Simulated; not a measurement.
# P2W: the cost of one run

Computed with an electronic-structure code (DFT PBE, scalar-relativistic, plane waves, PAW, unless a step's input says otherwise).

2 further runs of the same task are left out: 2 that didn't finish.

## Step 1: The system as given

The structure is orthorhombic, space group Cmc2_1 (No. 36). Conventional cell: a = 3.165 Å, b = 11.160 Å, c = 4.973 Å, α = 90.00°, β = 90.00°, γ = 90.00°. P (site symmetry m) has 1 P at 2.15 Å and 4 W at 2.48 to 2.49 Å as nearest neighbours. P (site symmetry m) has 1 P at 2.15 Å and 3 W at 2.49 Å as nearest neighbours. W (site symmetry m) is surrounded by 7 P at 2.48 to 2.49 Å.

Coordinates:

```cif
data_structure
_symmetry_space_group_name_H-M 'Cmc2_1'
_symmetry_Int_Tables_number 36
_cell_length_a 3.1649
_cell_length_b 11.1599
_cell_length_c 4.9732
_cell_angle_alpha 90.000
_cell_angle_beta 90.000
_cell_angle_gamma 90.000
_cell_volume 175.65
loop_
_atom_site_label
_atom_site_type_symbol
_atom_site_symmetry_multiplicity
_atom_site_Wyckoff_symbol
_atom_site_fract_x
_atom_site_fract_y
_atom_site_fract_z
_atom_site_occupancy
P1 P 4 a 0.50000 0.92990 0.38330 1
P2 P 4 a 0.50000 0.79800 0.69970 1
W1 W 4 a 0.50000 0.59314 0.50000 1
```

The structure comes from the Crystallography Open Database.

(A quick probe on a coarse mesh, which set the mesh and smearing, is not shown.)

## Step 3: Full relaxation

Contents of input.yaml:

```yaml
crystal:
  lattice:
    - [1.5824498126, -5.5799493391, 0.0]
    - [1.5824498126, 5.5799493391, 0.0]
    - [0.0, 0.0, 4.9731994109]
  atoms:
    - { symbol: P, position: [0.5701, 0.4299, 0.3833] }
    - { symbol: P, position: [0.4299, 0.5701, 0.8833] }
    - { symbol: P, position: [0.702, 0.298, 0.6997] }
    - { symbol: P, position: [0.298, 0.702, 0.1997] }
    - { symbol: W, position: [0.90686, 0.09314, 0.5] }
    - { symbol: W, position: [0.09314, 0.90686, 0.0] }
basis:
  ecutwfc: 420
kpoints:
  mp_grid: { grid: [12, 12, 8] }
hamiltonian:
  xc: pbe
scf:
  occupations: { method: gaussian, width: 0.1 }
output:
  forces: true
  stress: true
  eigenvalues: true
relax:
  adjacent_minimum: "off"
  f_tol: 0.005
  max_steps: 80
  cell: { stress_tol: 0.05 }
```

Started as:

```sh
$ dft run input.yaml --threads 2 --pin off --max-ram 5632MiB --backend cpu --events-out ev --progress --plain --runs-dir out
```

Q: Estimate wall time and peak memory on 2 threads of Arm Neoverse N1, shared host.

About 4.7 min, with a peak of 0.71 GiB.
